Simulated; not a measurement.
**Response properties of K (Im-3m)**

The conventional cell has a = 5.343 Å, b = 5.343 Å, c = 5.343 Å, α = 90.00°, β = 90.00°, γ = 90.00°.

The program runs use the cell relaxed by PAW under their functional.

(1) What do its conduction electrons give? (r²SCAN, all-electron LAPW, scalar-relativistic; a = 5.343 Å; k mesh 10×10×10, fine mesh 16×16×16, Fermi-Dirac smearing of 0.100 eV, basis error target 1 meV/atom)

(2) How stiff is it? (r²SCAN, all-electron LAPW, scalar-relativistic; a = 5.342 Å; k mesh 14×14×14, strains of ±0.003, Fermi-Dirac smearing of 0.100 eV, basis error target 0.5 meV/atom)

(3) How does it vibrate? (r²SCAN, all-electron LAPW, scalar-relativistic; a = 5.338 Å; k mesh 16×16×16, Fermi-Dirac smearing of 0.050 eV, basis error target 1 meV/atom; q mesh 4×4×4)

(4) Does the elastic Debye temperature match the top of the phonon spectrum?

## Answers

(1) Fermi-surface sums: N(E_F) = 0.75 states/eV/atom, ħω_p (r.m.s. of x, y, z) = 4.4 eV, Fermi speed = 0.87×10⁶ m/s.

(2) Elastic moduli (Hill averages, relaxed ions; θ_D from sound speeds over directions): B = 3.5 GPa, G = 1.3 GPa, C11 = 4.1 GPa, C44 = 2.6 GPa, ν = 0.333, θ_D = 92.3 K.

(3) Harmonic phonons by finite displacements (negative means unstable): highest mode = 79.5 cm⁻¹, lowest at N = 18.8 cm⁻¹, lowest at P = 61.3 cm⁻¹, lowest at H = 75.1 cm⁻¹, Grüneisen γ (heat-capacity mean at 300 K) = 1.04.

(4) k_Bθ_D corresponds to 64 cm⁻¹, against a highest mode of 79 cm⁻¹ on the mesh, a ratio of 0.81. The Debye cutoff comes from sound speeds alone and needn't equal it.

Keep in mind: these sums move with the mesh, by several per cent and more for small sheets (Fermi surface); responses of metals move with mesh and smearing (moduli, phonons); a very soft zone-boundary mode, near an instability or sensitive to the mesh (phonons).

Wall-clock times, where recorded: r2SCAN band structure, 32 s on one thread of Arm Neoverse V1; r2SCAN elastic-constant run, 57 s on one thread of Arm Neoverse V1; r2SCAN phonon run, 11 min on 2 threads of Intel Xeon Platinum 8375C (Ice Lake). Launch command of the longest: `dft run input.yaml --threads 2 --pin off --max-ram 10240MiB --backend cpu --events-out ev --progress --plain --runs-dir out`. This isn't a like-for-like benchmark. The hosts were shared, and the program was a development build.
